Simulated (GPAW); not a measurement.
Crystal: Zn.

```
Zn
1.0
     2.67000    0.00000    0.00000
    -1.33500    2.31229    0.00000
     0.00000    0.00000    4.96600
Zn
2
Cartesian
  1.3350 0.7708 3.7245
  0.0000 1.5415 1.2415
```

* Program: GPAW 26.7.0
* Task: relaxation of cell and atoms
* Functional: r2SCAN
* Potentials or basis: GPAW PAW data sets (gpaw-data 1.2.1)
* Cutoff: 600 eV
* Basis: pw
* k mesh: 8 × 8 × 4
* Occupations: fermi-dirac, width 0.05 eV
* Spin: no spin polarisation

At the start: pressure -4.3 GPa; volume 15.33 Å³/atom.

Q: Where does the relaxation end?

A: Over 17 steps the energy falls by 40.1 meV/atom and the volume is 14.20 Å³/atom (-7.4 %); space group P6_3/mmc (No. 194, to 0.05 Å).

The path:
```csv
step,energy change (eV),largest force (eV/Å),pressure (GPa),volume (Å³)
1,0.0000,0.0000,-4.31,30.66
2,-0.0050,0.0000,-3.92,30.47
3,-0.0134,0.0000,-3.14,30.11
4,-0.0227,0.0000,-2.02,29.63
5,-0.0309,0.0000,-0.65,29.09
6,-0.0363,0.0001,0.80,28.57
7,-0.0381,0.0001,1.81,28.16
8,-0.0468,0.0000,2.08,27.90
9,-0.0579,0.0000,2.31,27.77
10,-0.0714,0.0001,2.11,27.83
11,-0.0784,0.0001,1.08,28.10
12,-0.0785,0.0001,1.02,28.12
13,-0.0789,0.0001,0.89,28.15
14,-0.0793,0.0001,0.72,28.20
15,-0.0797,0.0001,0.50,28.26
16,-0.0800,0.0000,0.26,28.33
17,-0.0802,0.0000,0.01,28.40
```

Final structure:
```yaml
crystal:
  lattice:
    - [2.70199, 0.00000, 0.00000]
    - [-1.35100, 2.33999, 0.00000]
    - [0.00000, 0.00000, 4.49173]
  atoms:
    - { symbol: Zn, position: [0.66667, 0.33333, 0.75000] }
    - { symbol: Zn, position: [0.33333, 0.66667, 0.25000] }
```

Caveat: the real-space grid changes only in steps as the cell moves; the PAW data sets were made with another functional, which shifts forces and pressure a little.

Cost: the r2SCAN cell relaxation behind this (2 atoms in its input) needed 16 min of wall time on one thread of Arm Neoverse V1. The host was shared with other jobs, which can slow a run.
